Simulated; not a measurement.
Theory: DFT PBE, scalar-relativistic, plane waves, PAW. All cells share a 420 eV cutoff and Γ-centred k meshes spaced at most about 0.3 Å⁻¹ (about 0.25 or finer for metals, 2π included). No spin polarisation.

Temperature and zero-point effects are left out.

**Question.** Order these relaxed structures of CoP by energy, lowest first, with the energy over the lowest of them.
A.

Space group Fm-3m (No. 225). a = 4.622 Å, b = 4.622 Å, c = 4.622 Å, α = 90.00°, β = 90.00°, γ = 90.00°
```tsv
atom	site	symmetry	x	y	z
Co	4b	m-3m	0.5000	0.0000	0.0000
P	4a	m-3m	0.0000	0.0000	0.0000
```

B.

Space group Pnma (No. 62). a = 5.065 Å, b = 3.271 Å, c = 5.540 Å, α = 90.00°, β = 90.00°, γ = 90.00°
```tsv
atom	site	symmetry	x	y	z
Co	4c	.m.	0.5000	0.2500	0.6966
P	4c	.m.	0.6912	0.2500	0.0824
```

**Answer.** B (0 meV/atom), A (544 meV/atom). Forms: B MnP type, Pnma; A rock salt type, Fm-3m. Counting P atoms around Co (those within 1.25 times the shortest such distance or 1.15 times the sum of covalent radii): B has Co 6; A has Co 6. Origin: A, invented; B, reached from a Materials Project cell.

A magnetic state wasn't ruled out in cells without spin, among them Pnma. Cells relaxed within their symmetry can be saddle points. Some types were kept out of the candidates beforehand, so the set may lack a known form.
